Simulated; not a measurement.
Relax this structure to zero stress and force, keeping its symmetry:

```cif
data_structure
_symmetry_space_group_name_H-M 'Pm-3m'
_symmetry_Int_Tables_number 221
_cell_length_a 2.8288
_cell_length_b 2.8288
_cell_length_c 2.8288
_cell_angle_alpha 90.000
_cell_angle_beta 90.000
_cell_angle_gamma 90.000
_cell_volume 22.64
loop_
_atom_site_label
_atom_site_type_symbol
_atom_site_symmetry_multiplicity
_atom_site_Wyckoff_symbol
_atom_site_fract_x
_atom_site_fract_y
_atom_site_fract_z
_atom_site_occupancy
Be1 Be 1 a 0.00000 0.00000 0.00000 1
Pd1 Pd 1 b 0.50000 0.50000 0.50000 1
```

The calculation used DFT PBE+D3(BJ), scalar-relativistic, plane waves, PAW.

Settings: cutoff 420 eV, Γ-centred mesh 14×14×14 on the computed 2-atom cell, Gaussian smearing of 0.10 eV; no spin polarisation.

Question: What does it relax to?

Answer: The volume goes down by 0.47 Å³/atom to 10.84 Å³/atom, and the energy falls by 11.5 meV/atom. Final structure:
```cif
data_structure
_symmetry_space_group_name_H-M 'Pm-3m'
_symmetry_Int_Tables_number 221
_cell_length_a 2.7887
_cell_length_b 2.7887
_cell_length_c 2.7887
_cell_angle_alpha 90.000
_cell_angle_beta 90.000
_cell_angle_gamma 90.000
_cell_volume 21.69
loop_
_atom_site_label
_atom_site_type_symbol
_atom_site_symmetry_multiplicity
_atom_site_Wyckoff_symbol
_atom_site_fract_x
_atom_site_fract_y
_atom_site_fract_z
_atom_site_occupancy
Be1 Be 1 a 0.00000 0.00000 0.00000 1
Pd1 Pd 1 b 0.50000 0.50000 0.50000 1
```

Run time: the PBE+D3(BJ) cell relaxation behind this (2 atoms in its input) took 5.7 s on one thread (processor not recorded). The program was a development build.
